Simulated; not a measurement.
# Ca$_{2}$NCl: levels along high-symmetry lines

```yaml
crystal:
  lattice:
    - [1.82892, 1.05593, 6.57544]
    - [-1.82892, 1.05593, 6.57544]
    - [0.00000, -2.11185, 6.57544]
  atoms:
    - { symbol: Ca, position: [0.77113, 0.77113, 0.77113] }
    - { symbol: Ca, position: [0.22887, 0.22887, 0.22887] }
    - { symbol: N, position: [0.50000, 0.50000, 0.50000] }
    - { symbol: Cl, position: [0.00000, 0.00000, 0.00000] }
```

Atom numbers follow the list: Ca1, Ca2, N3, Cl4.

Conventional cell: a = 3.658 Å, b = 3.658 Å, c = 19.726 Å, α = 90.00°, β = 90.00°, γ = 120.00°. Ca (atom 1) is surrounded by 3 N at 2.44 Å. N (atom 3) has 6 Ca at 2.44 Å as nearest neighbours. Cl (atom 4) has 6 Ca at 2.95 Å as nearest neighbours.

The cell is the one relaxed in the Materials Project (mp-22936), not relaxed further here; entries there can be hypothetical.

The calculation used an electronic-structure code, DFT, r2SCAN, all-electron LAPW, scalar-relativistic.

Sampling and basis: a Γ-centred 8×8×8 k mesh, Fermi–Dirac smearing of 0.03 eV, basis error target 0.5 meV/atom, no spin polarisation.

Points in fractions of the reciprocal vectors of this cell: Γ (0, 0, 0), T (0.5, 0.5, 0.5), H2 (0.816, 0.184, 0.5), H0 (0.5, -0.184, 0.184), L (0.5, 0, 0), S0 (0.342, -0.342, 0), S2 (0.658, 0, 0.342), F (0.5, 0, 0.5). The path joins them by straight lines in the order Γ–T–H2–H0–L–Γ–S0–S2–F; legs that retrace an earlier one aren't tabulated. Energies are in eV from the top of the valence band.

Question: List the levels at H0 between -5 and 5 eV.

Answer: -4.83, -0.72, -0.57, -0.12, 4.26, 4.39.

Question: List the levels at H2 between -5 and 5 eV.

Answer: -4.83, -0.72, -0.57, -0.12, 4.26, 4.39.

Question: List the levels at L between -5 and 5 eV.

Answer: -4.86, -4.09, -1.29, -0.24, -0.03, 3.50, 4.63.

Question: What is the band gap?

Answer: 2.70 eV, direct at F (0.5, 0, 0.5).

Kohn–Sham gaps of semilocal functionals usually fall short of measured ones.

The run behind this (4 atoms in its input) took 67 s of wall time on one thread of Arm Neoverse V2. The command was `dft run input.yaml --threads 1 --pin off --max-ram 4096MiB --backend cpu --events-out ev --progress --plain --runs-dir out`. The host was shared, so the time is rough. The program was a development build.
